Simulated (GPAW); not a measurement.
# TePb (Fm-3m) in GPAW: a series of runs

The runs below take TePb through single point, relaxation of cell and atoms, with LDA, PBE.

Program: GPAW 26.7.0. These are calculated values, not measurements. Logs are shortened: lines on timing, memory, paths and dates and some standing lists are left out, and cuts for length are marked. The log counts tension as positive stress, the text compression.

**The experiment to reproduce.**

A printed reference work, monograph reports, for a bulk crystal of TePb at 4.2 K: band gap 0.19 eV (direct).

The results are compared with them further down.

## 1. The crystal as given

It takes space group Fm-3m (No. 225, cubic). Conventional cell: a = 6.462 Å, b = 6.462 Å, c = 6.462 Å, α = 90.00°, β = 90.00°, γ = 90.00°. Pb (site symmetry m-3m) has 6 Te at 3.23 Å as nearest neighbours. Around Te (site symmetry m-3m) lie 6 Pb at 3.23 Å.

## 2. Single point, LDA

run.py

```python
from ase.dft.bandgap import bandgap
from ase.io import read, write
from ase.units import GPa
from gpaw import GPAW, PW

atoms = read('POSCAR')

calc = GPAW(mode=PW(500),
            xc='LDA',
            kpts={'size': (6, 6, 6), 'gamma': True},
            occupations={'name': 'fermi-dirac', 'width': 0.05},
            nbands=19,
            convergence={'density': 1e-05, 'energy': 1e-05},
            maxiter=80,
            txt='gpaw.txt')
atoms.calc = calc
energy = atoms.get_potential_energy()
forces = atoms.get_forces()
stress = atoms.get_stress()
calc.write('gs.gpw')
write('result.traj', atoms)
print(f'Energy: {energy:.6f} eV')
print('Forces (eV/A):')
print(forces.round(4))
print('Stress (GPa):', (stress / GPa).round(3))
print('Fermi level:', round(calc.get_fermi_level(), 4), 'eV')
print(f'Gap: {bandgap(calc)[0]:.4f} eV, direct: {bandgap(calc, direct=True)[0]:.4f} eV')
```

POSCAR

```
TePb
1.0
    0.0000000000      3.2310000000      3.2310000000
    3.2310000000      0.0000000000      3.2310000000
    3.2310000000      3.2310000000      0.0000000000
Pb Te
1 1
Direct
    0.0000000000      0.0000000000      0.0000000000
    0.5000000000      0.5000000000      0.5000000000
```

Potentials or basis: the program's PAW data sets (release 1.2.1) made for this functional, pw.

On the command line:

```console
$ OMP_NUM_THREADS=1 python run.py
```

gpaw.txt:

```text
__  _  _
 | _ |_)|_||  |
 |__||  | ||/\| - 26.7.0

Input parameters:
  mode=PW(ecut=500.0),
  convergence={'density': 1e-05, 'energy': 1e-05},
  kpts=MonkhorstPack(size=(6, 6, 6), gamma=True),
  maxiter=80,
  nbands=19,
  occupations=Occupations(name='fermi-dirac', width=0.05),
  xc=XC(name='LDA')

Diagonalizing LCAO Hamiltonian
Converting LCAO to pw mode

                 Te

       Pb

Atoms  # Å, Bohr magnetons
|   | symbol |        x |        y |        z |    initial magnetic moments |
|---|--------|----------|----------|----------|-----------------------------|
| 0 |     Pb | 0.000000 | 0.000000 | 0.000000 | ( 0.0000,  0.0000,  0.0000) |
| 1 |     Te | 3.231000 | 3.231000 | 3.231000 | ( 0.0000,  0.0000,  0.0000) |

Unit cell  # Å
| periodic |        x |        y |        z |  lengths |    angles |
|----------|----------|----------|----------|----------|-----------|
|      yes | 0.000000 | 3.231000 | 3.231000 | 4.569324 | 60.000000 |
|      yes | 3.231000 | 0.000000 | 3.231000 | 4.569324 | 60.000000 |
|      yes | 3.231000 | 3.231000 | 0.000000 | 4.569324 | 60.000000 |

Number of symmetries: 48
Symmetry operations  # r_c * U_cc + t_c -> r_c
|    | kind |            matrix            |
|----|------|------------------------------|
|  0 |  σ   |  1, 0, 0,  1, 0,-1,  1,-1, 0 |
|  1 |  C2  |  1, 0, 0,  1,-1, 0,  1, 0,-1 |
|  2 |  E   |  1, 0, 0,  0, 1, 0,  0, 0, 1 |
|  3 |  σ   |  1, 0, 0,  0, 0, 1,  0, 1, 0 |
|  4 |  C4  |  1, 0,-1,  1, 0, 0,  1,-1, 0 |
|  5 |  S6  |  1, 0,-1,  1,-1, 0,  1, 0, 0 |
|  6 |  σ   |  1, 0,-1,  0, 1,-1,  0, 0,-1 |
|  7 |  C3  |  1, 0,-1,  0, 0,-1,  0, 1,-1 |
|  8 |  S6  |  1,-1, 0,  1, 0, 0,  1, 0,-1 |
|  9 |  C4  |  1,-1, 0,  1, 0,-1,  1, 0, 0 |
| 10 |  C3  |  1,-1, 0,  0,-1, 1,  0,-1, 0 |
| 11 |  σ   |  1,-1, 0,  0,-1, 0,  0,-1, 1 |
| 12 |  σ   |  0, 1, 0,  1, 0, 0,  0, 0, 1 |
| 13 |  C4  |  0, 1, 0,  0, 1,-1, -1, 1, 0 |
| 14 |  C3  |  0, 1, 0,  0, 0, 1,  1, 0, 0 |
| 15 |  S6  |  0, 1, 0, -1, 1, 0,  0, 1,-1 |
| 16 |  C2  |  0, 1,-1,  1, 0,-1,  0, 0,-1 |
| 17 |  σ   |  0, 1,-1,  0, 1, 0, -1, 1, 0 |
| 18 |  S4  |  0, 1,-1,  0, 0,-1,  1, 0,-1 |
| 19 |  C4  |  0, 1,-1, -1, 1, 0,  0, 1, 0 |
| 20 |  C3  |  0, 0, 1,  1, 0, 0,  0, 1, 0 |
| 21 |  σ   |  0, 0, 1,  0, 1, 0,  1, 0, 0 |
| 22 |  S6  |  0, 0, 1,  0,-1, 1, -1, 0, 1 |
| 23 |  C4  |  0, 0, 1, -1, 0, 1,  0,-1, 1 |
| 24 |  S4  |  0, 0,-1,  1, 0,-1,  0, 1,-1 |
| 25 |  C3  |  0, 0,-1,  0, 1,-1,  1, 0,-1 |
| 26 |  C2  |  0, 0,-1,  0,-1, 0, -1, 0, 0 |
| 27 |  S6  |  0, 0,-1, -1, 0, 0,  0,-1, 0 |
| 28 |  S4  |  0,-1, 1,  1,-1, 0,  0,-1, 0 |
| 29 |  C4  |  0,-1, 1,  0, 0, 1, -1, 0, 1 |
| 30 |  C2  |  0,-1, 1,  0,-1, 0,  1,-1, 0 |
| 31 |  σ   |  0,-1, 1, -1, 0, 1,  0, 0, 1 |
| 32 |  C3  |  0,-1, 0,  1,-1, 0,  0,-1, 1 |
| 33 |  S6  |  0,-1, 0,  0, 0,-1, -1, 0, 0 |
| 34 |  S4  |  0,-1, 0,  0,-1, 1,  1,-1, 0 |
| 35 |  C2  |  0,-1, 0, -1, 0, 0,  0, 0,-1 |
| 36 |  C2  | -1, 1, 0,  0, 1, 0,  0, 1,-1 |
| 37 |  S6  | -1, 1, 0,  0, 1,-1,  0, 1, 0 |
| 38 |  S4  | -1, 1, 0, -1, 0, 1, -1, 0, 0 |
| 39 |  C3  | -1, 1, 0, -1, 0, 0, -1, 0, 1 |
| 40 |  S6  | -1, 0, 1,  0, 0, 1,  0,-1, 1 |
| 41 |  C2  | -1, 0, 1,  0,-1, 1,  0, 0, 1 |
| 42 |  C3  | -1, 0, 1, -1, 1, 0, -1, 0, 0 |
| 43 |  S4  | -1, 0, 1, -1, 0, 0, -1, 1, 0 |
| 44 |  C2  | -1, 0, 0,  0, 0,-1,  0,-1, 0 |
| 45 |  i   | -1, 0, 0,  0,-1, 0,  0, 0,-1 |
| 46 |  σ   | -1, 0, 0, -1, 1, 0, -1, 0, 1 |
| 47 |  C2  | -1, 0, 0, -1, 0, 1, -1, 1, 0 |

BZ-sampling:
  Number of BZ points: 216
  Number of IBZ points: 16

  Monkhorst-Pack size: [6, 6, 6]
  Monkhorst-Pack shift: [0.08333333333333333, 0.08333333333333333, 0.08333333333333333]

K-points  # in reciprocal-cell coordinates
|     |                                coordinates |     weight |
|-----|--------------------------------------------|------------|
|   0 | (  0.00000000,   0.00000000,   0.00000000) | 0.00462963 |
|   1 | (  0.16666667,   0.16666667,   0.00000000) | 0.02777778 |
|   2 | (  0.16666667,   0.16666667,   0.16666667) | 0.03703704 |
|   3 | (  0.33333333,   0.16666667,   0.16666667) | 0.05555556 |
|   4 | (  0.33333333,   0.33333333,  -0.33333333) | 0.05555556 |
|   5 | (  0.33333333,   0.33333333,   0.00000000) | 0.02777778 |
|   6 | (  0.33333333,   0.33333333,   0.16666667) | 0.11111111 |
|   7 | (  0.33333333,   0.33333333,   0.33333333) | 0.03703704 |
|   8 | (  0.50000000,   0.33333333,  -0.33333333) | 0.11111111 |
|   9 | (  0.50000000,   0.33333333,  -0.16666667) | 0.05555556 |
| ... |                                            |            |
|  15 | (  0.50000000,   0.50000000,   0.50000000) | 0.01851852 |

Plane wave coefficients: 1736
Cutoff: 500.0 eV

Spin-components: 1 (collinear spins)
Bands:           19
Projectors:      11
Spin-degeneracy: 2
Datatype:        complex128

Density:
  Valence electrons: 20.0
  Components: 1
  Grid points: [24 24 24]
  Charge: 0.0  # |e|

Potential:
  Grid points: [24 24 24]

species:
  Pb:
    name:    Lead
    Z:       82.0
    valence: 14
    core:    68
    charge:  0.0  # [|e|]
    compensation charges:
      type: gauss
      rc: 0.38  # [Å]
      lmax: 2
    cutoffs:
      filter: 2.36  # [Å]
      core: 2.43  # [Å]
    projectors
    | kind |    occ | energy [eV] | rcut [Å] |
    |------|--------|-------------|----------|
    |   6s |  2.000 |     -12.249 |    1.259 |
    |   6p |  2.000 |      -3.713 |    1.275 |
    |   5d | 10.000 |     -21.326 |    1.217 |
    |    s |        |      14.962 |    1.259 |
    |    p |        |      23.498 |    1.275 |
    |    d |        |       5.885 |    1.217 |

    Using partial waves for Pb as LCAO basis

  Te:
    name:    Tellurium
    Z:       52.0
    valence: 6
    core:    46
    charge:  0.0  # [|e|]
    compensation charges:
      type: gauss
      rc: 0.36  # [Å]
      lmax: 2
    cutoffs:
      filter: 2.09  # [Å]
      core: 3.17  # [Å]
    projectors
    | kind |    occ | energy [eV] | rcut [Å] |
    |------|--------|-------------|----------|
    |   5s |  2.000 |     -15.337 |    1.180 |
    |   5p |  4.000 |      -6.113 |    1.196 |
    |    s |        |      11.875 |    1.180 |
    |    p |        |      21.098 |    1.196 |
    |    d |        |       0.000 |    1.238 |

    Using partial waves for Te as LCAO basis

Reference energy: -751608.429774  # eV

eigensolver:
  PPCG
  Converge bands: occupied
  niter=2

density mixing:
  MSR1-Mixer
  Pratt-step length: 0.05
  Maximum mixing coefficient: 0.75
  Old densities: 10
  SVD Regularization: 0.005
  Good broyden scale: 1.0
  Trust region scale: 1.0
  Backstep threshold: 4.0
  History deletion threshold: 6.0
  Fourier metric: weight=20.0, sigma=0.015

occupation numbers:
  Fermi-Dirac:
    width: 0.0500  # eV

poisson solver:
  ecut: 4000.0  # eV

xc functional:
  name: None

convergence criteria:
- Maximum integral of absolute [dens]ity change: 1e-05 electrons / valence electron
- Maximum [total energy] change in last 3 cyles: 1e-05 eV / valence electron
- Maximum integral of absolute [eigenst]ate change: 4e-08 eV^2 / valence electron
maximum number of iterations: 80

SCF iterations
|iter     | |      energy | eigst |  dens |
|---------|-|-------------|-------|-------|
|iter:   1| |   -9.200721 | -0.15 |       |
|iter:   2| |   -9.178998 | -2.03 | -1.37 |
|iter:   3| |   -9.087093 | -2.27 | -1.42 |
|iter:   4| |   -9.086274 | -4.05 | -2.02 |
|iter:   5| |   -9.086159 | -4.72 | -2.48 |
|iter:   6| |   -9.086159c| -6.23 | -3.38 |
|iter:   7| |   -9.086160c| -7.21 | -4.00 |
|iter:   8| |   -9.086160c| -7.57c| -4.62 |
|iter:   9| |   -9.086160c| -7.99c| -5.54c|

Converged in 9 steps
Energy contributions relative to reference atoms: (reference = -751608.429774)

Energy contributions:
  Kinetic:          14.713289
  Coulomb:         -15.503562
  Zero:              0.108339
  External:          0.000000
  Xc:               -8.404196
  Entropy:          -0.000059
  Spinorbit:         0.000000
  ----------------------------
  Free energy:      -9.086189
  Extrapolated:     -9.086160

dipole moment: (-27.420238, -27.420238, -27.420238)  # |e|*Ang

Fermi level: 5.644
Eigenvalues  # (at kpt = [0.000, 0.000, 0.000])
| band index |      eig [eV] | occ [0-2] |
|------------|---------------|-----------|
|          0 |       -11.289 |     2.000 |
|        ... |               |           |
|          2 |       -11.271 |     2.000 |
|          3 |       -11.271 |     2.000 |
|          4 |       -11.271 |     2.000 |
|          5 |        -6.724 |     2.000 |
|          6 |        -0.349 |     2.000 |
|          7 |         3.981 |     2.000 |
|          8 |         3.981 |     2.000 |
|          9 |         3.981 |     2.000 |
|         10 |         9.299 |     0.000 |
|         11 |         9.299 |     0.000 |
|         12 |         9.299 |     0.000 |
|         13 |        11.178 |     0.000 |
|         14 |        11.178 |     0.000 |
|         15 |        11.178 |     0.000 |
|         16 |        12.641 |     0.000 |
|         17 |        12.859 |     0.000 |
|         18 |        13.452 |     0.000 |

Gap: 0.615 eV
Transition (v -> c):
  (s=0, k=15, n=9, [0.50, 0.50, 0.50]) -> (s=0, k=15, n=10, [0.50, 0.50, 0.50])
No difference between direct/indirect transitions

Forces  # eV/Ang
|       x |        y |       z |
|---------|----------|---------|
| 0.00000 | -0.00000 | 0.00000 |  # Pb   0
| 0.00000 | -0.00000 | 0.00000 |  # Te   1

Stress tensor  # eV/Ang^3
|        x |        y |        z |
|----------|----------|----------|
| 0.013421 | 0.000000 | 0.000000 |
| 0.000000 | 0.013421 | 0.000000 |
| 0.000000 | 0.000000 | 0.013421 |

# Writing to gs.gpw (mode='')
```

Wall time 8.3 s (1 thread of Arm Neoverse V2, shared host); peak memory 0.15 GiB.

Results:

```
Free energy            : -9.0862 eV
Pressure               : -2.2 GPa
Band gap on the k mesh : 0.62 eV, direct
```

Caveat: the cutoff is short for stress and forces, so pressures can be off by a GPa or more; spin-orbit coupling is left out, which as a rule narrows the gap of such compounds by several tenths of an eV.

## 3. Single point, PBE

run.py

```python
from ase.dft.bandgap import bandgap
from ase.io import read, write
from ase.units import Bohr, GPa
from gpaw import GPAW, PW
from gpaw.elf import elf_from_dft_calculation

atoms = read('TePb.xyz')

calc = GPAW(mode=PW(600),
            xc='PBE',
            kpts={'size': (7, 7, 7), 'gamma': True},
            occupations={'name': 'methfessel-paxton', 'order': 0, 'width': 0.011},
            nbands=19,
            convergence={'density': 1e-05, 'energy': 1e-05},
            maxiter=150,
            txt='gpaw.txt')
atoms.calc = calc
energy = atoms.get_potential_energy()
forces = atoms.get_forces()
stress = atoms.get_stress()
calc.write('gs.gpw')
write('result.traj', atoms)
print(f'Energy: {energy:.6f} eV')
print('Forces (eV/A):')
print(forces.round(4))
print('Stress (GPa):', (stress / GPa).round(3))
print('Fermi level:', round(calc.get_fermi_level(), 4), 'eV')
print(f'Gap: {bandgap(calc)[0]:.4f} eV, direct: {bandgap(calc, direct=True)[0]:.4f} eV')

# fields on the real-space grid
write('density.cube', atoms, data=calc.get_pseudo_density() * Bohr**3)
write('potential.cube', atoms, data=calc.get_electrostatic_potential())
write('elf.cube', atoms, data=elf_from_dft_calculation(calc).data)
```

TePb.xyz

```xyz
2
Lattice="0.0000000000 3.2310000000 3.2310000000 3.2310000000 0.0000000000 3.2310000000 3.2310000000 3.2310000000 0.0000000000" Properties=species:S:1:pos:R:3 pbc="T T T"
Pb     0.0000000000      0.0000000000      0.0000000000
Te     3.2310000000      3.2310000000      3.2310000000
```

Potentials or basis: GPAW PAW data sets (gpaw-data 1.2.1), pw.

On the command line:

```console
$ OMP_NUM_THREADS=1 python run.py
```

Wall time 15 s (1 thread of Arm Neoverse V2, shared host); peak memory 0.17 GiB.

Results (log left out):

```yaml
Free_energy: -7.8016 eV
Pressure: 1.8 GPa
```

Levels at points of the mesh, in eV from the Fermi level:
| k point | band 8 | band 9 | band 10 | band 11 | band 12 | band 13 |
| --- | --- | --- | --- | --- | --- | --- |
| (0.00, 0.00, 0.00) | -1.95 | -1.95 | -1.95 | 3.47 | 3.47 | 3.47 |

Caveat: this odd mesh misses L, where the gap lies, so gap, dielectric constants and Born charges aren't listed.

## 4. Relaxation of cell and atoms, PBE

run.py

```python
from ase import Atoms
from ase.filters import FrechetCellFilter
from ase.io import write
from ase.optimize import BFGS
from gpaw import GPAW, PW

atoms = Atoms(['Pb', 'Te'],
              cell=[[0.0, 3.231, 3.231],
                    [3.231, 0.0, 3.231],
                    [3.231, 3.231, 0.0]],
              scaled_positions=[[0.0, 0.0, 0.0],
                                [0.5, 0.5, 0.5]],
              pbc=True)

calc = GPAW(mode=PW(600),
            xc='PBE',
            kpts={'size': (7, 7, 7), 'gamma': True},
            occupations={'name': 'fermi-dirac', 'width': 0.05},
            nbands=19,
            convergence={'density': 1e-05, 'forces': 0.0001},
            maxiter=150,
            txt='gpaw.txt')
atoms.calc = calc
opt = BFGS(FrechetCellFilter(atoms), trajectory='relax.traj', logfile='-')
done = opt.run(fmax=0.02, steps=40)
calc.write('gs.gpw')
write('result.traj', atoms)
print('Converged:', done)
print('Cell:', atoms.cell.cellpar().round(4))
print('Volume:', round(atoms.get_volume(), 4))
print(atoms.get_scaled_positions().round(5))
```

On the command line:

```console
$ OMP_NUM_THREADS=1 python run.py
```

Wall time 45 s (1 thread of Arm Neoverse V2, shared host); peak memory 0.2 GiB.

The run converged. Its results:

- Free energy: -7.8179 eV
- Relaxed volume: 35.15 Å³/atom
- Relaxed cell: a = 4.632 Å, b = 4.632 Å, c = 4.632 Å, α = 60.00°, β = 60.00°, γ = 60.00°
- Space group after relaxing (to 0.05 Å): Fm-3m (No. 225)
- Energy gained by relaxing: 8.2 meV/atom
- Ionic steps: 3
- Pressure after relaxing: 0.1 GPa

The path:
```tsv
step	energy change (eV)	largest force (eV/Å)	pressure (GPa)	volume (Å³)
1	0.0000	0.0000	1.83	67.46
2	-0.0057	0.0000	1.45	68.02
3	-0.0163	0.0000	0.07	70.29
```

Final structure:
```yaml
crystal:
  lattice:
    - [0.00000, 3.27564, 3.27564]
    - [3.27564, 0.00000, 3.27564]
    - [3.27564, 3.27564, 0.00000]
  atoms:
    - { symbol: Pb, position: [0.00000, 0.00000, 0.00000] }
    - { symbol: Te, position: [0.50000, 0.50000, 0.50000] }
```

Levels at points of the mesh, in eV from the Fermi level:
| k point | band 8 | band 9 | band 10 | band 11 | band 12 | band 13 |
| --- | --- | --- | --- | --- | --- | --- |
| (0.00, 0.00, 0.00) | -1.66 | -1.66 | -1.66 | 3.55 | 3.55 | 3.55 |

Caveat: this odd mesh misses L, where the gap lies, so gap, dielectric constants and Born charges aren't listed; the real-space grid changes only in steps as the cell moves.

(Continued in part 2 of 2.)
